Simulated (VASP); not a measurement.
Wanted: the native input for a VASP 6.6.1 run.

| Item | Value |
| --- | --- |
| Task | band structure |
| Functional | RPBE |
| Potentials or basis | VASP PAW PBE potentials, release 64 (Tl_d, Cl) |
| Cutoff | 520 eV |
| k mesh | 7 × 7 × 7 |
| Occupations | fermi-dirac, width 0.05 eV |
| Spin | no spin polarisation |
| Further INCAR settings | ALGO = Normal; EDIFF = 1e-06; NBANDS = 17 |

The structure of TlCl lies in POSCAR:

```
TlCl
1.0
    0.0000000000      3.2195507644      3.2195507644
    3.2195507644      0.0000000000      3.2195507644
    3.2195507644      3.2195507644      0.0000000000
Tl Cl
1 1
Direct
    0.0000000000      0.0000000000      0.0000000000
    0.5000000000      0.5000000000      0.5000000000
```

The cell comes from a database or a generator and needn't be the stable form of this composition.

These files were run (other wordings do the same):

INCAR

```
SYSTEM = TlCl
PREC = Accurate
ENCUT = 520
EDIFF = 1E-6
ISMEAR = -1
SIGMA = 0.05
LREAL = .False.
LASPH = .True.
NELM = 100
ALGO = Normal
ISIF = 2
LWAVE = .False.
LCHARG = .False.
GGA = RP
NBANDS = 17
```

KPOINTS

```
regular mesh
0
Gamma
  7 7 7
  0 0 0
```

KPOINTS_OPT

```
path GXWKGLUWLK,UX
20
line-mode
reciprocal
 0.0000000000  0.0000000000  0.0000000000  G
 0.5000000000  0.0000000000  0.5000000000  X

 0.5000000000  0.0000000000  0.5000000000  X
 0.5000000000  0.2500000000  0.7500000000  W

 0.5000000000  0.2500000000  0.7500000000  W
 0.3750000000  0.3750000000  0.7500000000  K

 0.3750000000  0.3750000000  0.7500000000  K
 0.0000000000  0.0000000000  0.0000000000  G

 0.0000000000  0.0000000000  0.0000000000  G
 0.5000000000  0.5000000000  0.5000000000  L

 0.5000000000  0.5000000000  0.5000000000  L
 0.6250000000  0.2500000000  0.6250000000  U

 0.6250000000  0.2500000000  0.6250000000  U
 0.5000000000  0.2500000000  0.7500000000  W

 0.5000000000  0.2500000000  0.7500000000  W
 0.5000000000  0.5000000000  0.5000000000  L

 0.5000000000  0.5000000000  0.5000000000  L
 0.3750000000  0.3750000000  0.7500000000  K

 0.6250000000  0.2500000000  0.6250000000  U
 0.5000000000  0.0000000000  0.5000000000  X
```

Potentials or basis: VASP PAW PBE potentials, release 64 (Tl_d, Cl).

Launch:

```console
$ cat potpaw_PBE.64/Tl_d/POTCAR potpaw_PBE.64/Cl/POTCAR > POTCAR
$ mpirun -np 1 vasp_std > vasp.out
```

Results of the run:

```
Pressure                : 2.6 GPa
Band gap on the k mesh  : 2.92 eV, direct
Band gap along the path : 2.64 eV, direct
```

Caveat: the PAW data sets were made with another functional, which shifts forces and pressure a little; spin-orbit coupling is left out, which as a rule narrows the gap of such compounds by several tenths of an eV; the mesh misses the band edges, which the band path finds closer together.

Wall time 53 s on 1 thread of Intel(R) Xeon(R) 6975P-C (Granite Rapids) (shared host), peak memory 0.21 GiB.
